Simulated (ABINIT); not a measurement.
# Bi2Te2S (P-1) in ABINIT: equation of state

Aim: energy against volume of Bi2Te2S in PBE, for its equilibrium volume and stiffness.

Everything below comes from runs of ABINIT 10.8.3 (patched build). Logs are shortened: lines on timing, memory, paths and dates and some standing lists are left out, and cuts for length are marked. The log counts tension as positive stress, the text compression.

## (1) The structure

The typed cell holds 5 atoms: a = 4.442 Å, b = 4.445 Å, c = 9.558 Å, α = 79.97°, β = 78.40°, γ = 89.96°.

The cell comes from a database or a generator and needn't be the stable form of this composition.

## (2) Equation of state, PBE

Contents of run.abi:

```
ndtset 7
scalecart1 3*0.9795861087
scalecart2 3*0.9864848297
scalecart3 3*0.9932883884
scalecart4 3*1.0000000000
scalecart5 3*1.0066227096
scalecart6 3*1.0131594038
scalecart7 3*1.0196128224

pp_dirpath "./"
pseudos "Bi.GGA_PBE-JTH.xml, Te.GGA_PBE-JTH.xml, S.GGA_PBE-JTH.xml"

acell 4.4422369912 4.4452023726 9.5577141352 Angstrom
rprim
     1.0000000000     0.0000000000     0.0000000000
     0.0007750728     0.9999996996     0.0000000000
     0.2010773526     0.1740207524     0.9639941265
ntypat 3
znucl 83 52 16
natom 5
typat 1 1 2 2 3
xred
     0.1358860000     0.1107450000     0.7246820000
     0.8641140000     0.8892550000     0.2753180000
     0.3227840000     0.3302480000     0.3521360000
     0.6772160000     0.6697520000     0.6478640000
     0.0000000000     0.0000000000     0.0000000000
chkprim 0
chksymtnons 0
tolsym 1.0e-6

ecut 22.0
pawecutdg 44.0
pawxcdev 0

kptopt 1
ngkpt 6 6 3
nshiftk 1
shiftk 0.0 0.0 0.0

ixc 11

nband 29
occopt 3
tsmear 0.05 eV

nstep 100
tolvrs 1.0e-9

iomode 3
prtwf 0
prtden 0
prteig 0
prtebands 0
enunit 1
```

Potentials or basis: JTH PAW PBE v2.0.

On the command line:

```console
mpirun --bind-to none -np 4 abinit run.abi > log 2>&1
```

run.abo:

```text
.Version 10.8.3 of ABINIT
 DATASET    1 : space group P-1 (#  2); Bravais aP (primitive triclinic)
================================================================================
 Values of the parameters that define the memory need for DATASET  1.
     intxc =       0    ionmov =       0      iscf =      17    lmnmax =      18
     lnmax =       6     mgfft =      80  mpssoang =       3    mqgrid =    5093
     natom =       5  nloc_mem =       2    nspden =       1   nspinor =       1
    nsppol =       1      nsym =       2    n1xccc =       1    ntypat =       3
    occopt =       3   xclevel =       2
       mpw =        5716          nfft =      103680          nkpt =          56
Pmy_natom=         2
 PAW method is used; the additional fine FFT grid is defined by:
   mgfftf=       108    nfftf =    270000
================================================================================
================================================================================
[... 77 lines left out ...]
================================================================================
 Values of the parameters that define the memory need for DATASET  7.
     intxc =       0    ionmov =       0      iscf =      17    lmnmax =      18
     lnmax =       6     mgfft =      80  mpssoang =       3    mqgrid =    5301
     natom =       5  nloc_mem =       2    nspden =       1   nspinor =       1
    nsppol =       1      nsym =       2    n1xccc =       1    ntypat =       3
    occopt =       3   xclevel =       2
       mpw =        6438          nfft =      128000          nkpt =          56
Pmy_natom=         2
 PAW method is used; the additional fine FFT grid is defined by:
   mgfftf=       120    nfftf =    349920
================================================================================
================================================================================

--------------------------------------------------------------------------------
------------- Echo of variables that govern the present computation ------------
--------------------------------------------------------------------------------
 -outvars: echo values of preprocessed input variables --------
            acell      8.3946112997E+00  8.4002150584E+00  1.8061462105E+01 Bohr
              amu      2.08980370E+02  1.27600000E+02  3.20660000E+01
          chkprim           0
      chksymtnons           0
             ecut      2.20000000E+01 Hartree
           enunit           1
                       outvar_i_n : Printing only first  50 k-points.
              ixc          11
           jdtset        1    2    3    4    5    6    7
                       outvar_i_n : Printing only first  50 k-points.
         kptrlatt        6    0    0      0    6    0      0    0    3
          kptrlen1     4.93394677E+01
          kptrlen2     4.96869402E+01
          kptrlen3     5.00296196E+01
          kptrlen4     5.03676678E+01
          kptrlen5     5.07012382E+01
          kptrlen6     5.10304763E+01
          kptrlen7     5.13555199E+01
            natom           5
            nband          29
           ndtset           7
            ngfft1         36      36      80
            ngfft2         36      36      80
            ngfft3         36      36      80
            ngfft4         36      36      80
            ngfft5         36      36      80
            ngfft6         36      36      80
            ngfft7         40      40      80
          ngfftdg1         50      50     108
          ngfftdg2         50      50     108
          ngfftdg3         50      50     108
          ngfftdg4         54      54     108
          ngfftdg5         54      54     120
          ngfftdg6         54      54     120
          ngfftdg7         54      54     120
             nkpt          56
            nstep         100
             nsym           2
           ntypat           3
                       prtocc : prtvol=0, do not print more k-points.
           occopt           3
        pawecutdg      4.40000000E+01 Hartree
         pawxcdev           0
           prtden           0
        prtebands           0
           prteig           0
            prtwf           0
[... 15 lines left out ...]
            rprim6     1.0131594038E+00  0.0000000000E+00  0.0000000000E+00
                       7.8527229595E-04  1.0131590994E+00  0.0000000000E+00
                       2.0372341068E-01  1.7631076175E-01  9.7667971447E-01
            rprim7     1.0196128224E+00  0.0000000000E+00  0.0000000000E+00
                       7.9027416517E-04  1.0196125161E+00  0.0000000000E+00
                       2.0502104701E-01  1.7743379051E-01  9.8290077210E-01
          spgroup           2
           tolsym      1.00000000E-06
           tolvrs      1.00000000E-09
           tsmear      1.83746611E-03 Hartree
            typat      1  1  2  2  3
           useylm           1
                       outvars : Printing only first  50 k-points.
           xangst1     1.9559808450E+00  1.6629496070E+00  6.5406139579E+00
                       4.2815554508E+00  4.3207949716E+00  2.4848813047E+00
                       2.0686604059E+00  2.0117815220E+00  3.1782017998E+00
                       4.1688758899E+00  3.9719630566E+00  5.8472934628E+00
                       0.0000000000E+00  0.0000000000E+00  0.0000000000E+00
           xangst2     1.9697558118E+00  1.6746609056E+00  6.5866761371E+00
                       4.3117082431E+00  4.3512241077E+00  2.5023810453E+00
                       2.0832289169E+00  2.0259494643E+00  3.2005842400E+00
                       4.1982351380E+00  3.9999355489E+00  5.8884729424E+00
                       0.0000000000E+00  0.0000000000E+00  0.0000000000E+00
           xangst3     1.9833407640E+00  1.6862106562E+00  6.6321029256E+00
                       4.3414451019E+00  4.3812334983E+00  2.5196393912E+00
                       2.0975964670E+00  2.0399219712E+00  3.2226579325E+00
                       4.2271893990E+00  4.0275221833E+00  5.9290843843E+00
                       0.0000000000E+00  0.0000000000E+00  0.0000000000E+00
           xangst4     1.9967421216E+00  1.6976043170E+00  6.6769157911E+00
                       4.3707800802E+00  4.4108373253E+00  2.5366644980E+00
[... 38 lines left out ...]
            xcart5     3.7982851960E+00  3.2292529296E+00  1.2701104529E+01
                       8.3142780901E+00  8.3904766334E+00  4.8253478031E+00
                       4.0170956762E+00  3.9066435605E+00  6.1716948183E+00
                       8.0954676099E+00  7.7130860024E+00  1.1354757514E+01
                       0.0000000000E+00  0.0000000000E+00  0.0000000000E+00
            xcart6     3.8229500764E+00  3.2502226918E+00  1.2783581544E+01
                       8.3682684212E+00  8.4449617741E+00  4.8566821081E+00
                       4.0431814437E+00  3.9320120864E+00  6.2117718813E+00
                       8.1480370539E+00  7.7631723794E+00  1.1428491771E+01
                       0.0000000000E+00  0.0000000000E+00  0.0000000000E+00
            xcart7     3.8473007334E+00  3.2709253053E+00  1.2865007825E+01
                       8.4215709311E+00  8.4987527897E+00  4.8876172231E+00
                       4.0689348861E+00  3.9570574247E+00  6.2513383741E+00
                       8.1999367784E+00  7.8126206704E+00  1.1501286674E+01
                       0.0000000000E+00  0.0000000000E+00  0.0000000000E+00
             xred      1.3588600000E-01  1.1074500000E-01  7.2468200000E-01
                       8.6411400000E-01  8.8925500000E-01  2.7531800000E-01
                       3.2278400000E-01  3.3024800000E-01  3.5213600000E-01
                       6.7721600000E-01  6.6975200000E-01  6.4786400000E-01
                       0.0000000000E+00  0.0000000000E+00  0.0000000000E+00
            znucl       83.00000   52.00000   16.00000

================================================================================

 chkinp: Checking input parameters for consistency, jdtset=   1.

 chkinp: Checking input parameters for consistency, jdtset=   2.
[... 60 lines left out ...]
- pspini: atom type   3  psp file is ./S.GGA_PBE-JTH.xml
 Pseudopotential format is: paw10
 basis_size (lnmax)=  4 (lmn_size=  8), orbitals=   0   0   1   1
 Spheres core radius: rc_sph= 1.90380259
 Shapefunction is SIN type: shapef(r)=[sin(pi*r/rshp)/(pi*r/rshp)]**2
 Radius for shape functions =  1.40128485
 Compensation charge density is not taken into account in XC energy/potential

   1.34156329E+04                                ecore*ucvol(ha*bohr**3)
--------------------------------------------------------------------------------

================================================================================

--- !BeginCycle
iteration_state: {dtset: 1, }
solver: {iscf: 17, nstep: 100, nline: 4, wfoptalg: 10, }
tolerances: {tolvrs: 1.00E-09, }
...
[... 1595 lines left out ...]
-Cartesian components of stress tensor (GPa)         [Pressure= -2.2666E+00 GPa]
- sigma(1 1)=  1.87674415E+00  sigma(3 2)= -4.87077610E-03
- sigma(2 2)=  1.65878554E+00  sigma(3 1)= -1.38884289E-01
- sigma(3 3)=  3.26418421E+00  sigma(2 1)= -6.08195178E-02

== END DATASET(S) ==============================================================
================================================================================

 -outvars: echo values of variables after computation  --------
            acell      8.3946112997E+00  8.4002150584E+00  1.8061462105E+01 Bohr
           etotal1    -1.7128438908E+02
           etotal2    -1.7128642291E+02
           etotal3    -1.7128755409E+02
           etotal4    -1.7128787070E+02
           etotal5    -1.7128746447E+02
           etotal6    -1.7128641760E+02
           etotal7    -1.7128479606E+02
            fcart1     2.6918048000E-04  1.8283683223E-03 -4.6506185935E-03
                      -2.6918048000E-04 -1.8283683223E-03  4.6506185935E-03
                      -3.0132376029E-05  1.3909515254E-03 -8.7136346302E-04
                       3.0132376029E-05 -1.3909515254E-03  8.7136346302E-04
                      -0.0000000000E+00 -0.0000000000E+00 -0.0000000000E+00
            fcart2    -2.4156329795E-05  1.0318136713E-03 -2.7496155999E-03
                       2.4156329795E-05 -1.0318136713E-03  2.7496155999E-03
                      -2.4720250260E-04  5.4903188150E-04 -5.5958298168E-04
                       2.4720250260E-04 -5.4903188150E-04  5.5958298168E-04
                      -0.0000000000E+00 -0.0000000000E+00 -0.0000000000E+00
[... 80 lines left out ...]
           xangst5     2.0099659648E+00  1.7088470574E+00  6.7211350654E+00
                       4.3997264874E+00  4.4400490200E+00  2.5534640904E+00
                       2.1257554844E+00  2.0673067419E+00  3.2659202483E+00
                       4.2839369679E+00  4.0815893355E+00  6.0086789074E+00
                       0.0000000000E+00  0.0000000000E+00  0.0000000000E+00
           xangst6     2.0230180575E+00  1.7199437777E+00  6.7647800221E+00
                       4.4282969402E+00  4.4688813147E+00  2.5700454905E+00
                       2.1395594781E+00  2.0807311877E+00  3.2871281167E+00
                       4.3117555196E+00  4.1080939047E+00  6.0476973959E+00
                       0.0000000000E+00  0.0000000000E+00  0.0000000000E+00
           xangst7     2.0359038702E+00  1.7308991290E+00  6.8078689547E+00
                       4.4565034137E+00  4.4973462944E+00  2.5864156483E+00
                       2.1531876129E+00  2.0939846099E+00  3.3080658030E+00
                       4.3392196710E+00  4.1342608134E+00  6.0862188000E+00
                       0.0000000000E+00  0.0000000000E+00  0.0000000000E+00
             xred      1.3588600000E-01  1.1074500000E-01  7.2468200000E-01
                       8.6411400000E-01  8.8925500000E-01  2.7531800000E-01
                       3.2278400000E-01  3.3024800000E-01  3.5213600000E-01
                       6.7721600000E-01  6.6975200000E-01  6.4786400000E-01
                       0.0000000000E+00  0.0000000000E+00  0.0000000000E+00
 Calculation completed.
```

Run time: 15 min. Hardware: 4 MPI ranks of Arm Neoverse V2, shared host; peak memory 1.2 GiB.

What came out:

```
Equilibrium volume                        : 36.33 Å³/atom
Bulk modulus at fixed shape and positions : 44 GPa
Pressure derivative of the bulk modulus   : 4.7
```

Energy against volume, from the lowest point:
| volume (Å³/atom) | energy (meV/atom) |
| --- | --- |
| 34.204 | 18.95 |
| 34.932 | 7.88 |
| 35.660 | 1.72 |
| 36.387 | 0.00 |
| 37.115 | 2.21 |
| 37.843 | 7.91 |
| 38.571 | 16.73 |

Caveat: pressures at fixed basis lie under the slope of the energies; the cell was scaled at fixed shape and fractional positions, which overstates the stiffness of a crystal with free parameters, most of all of layers and chains.
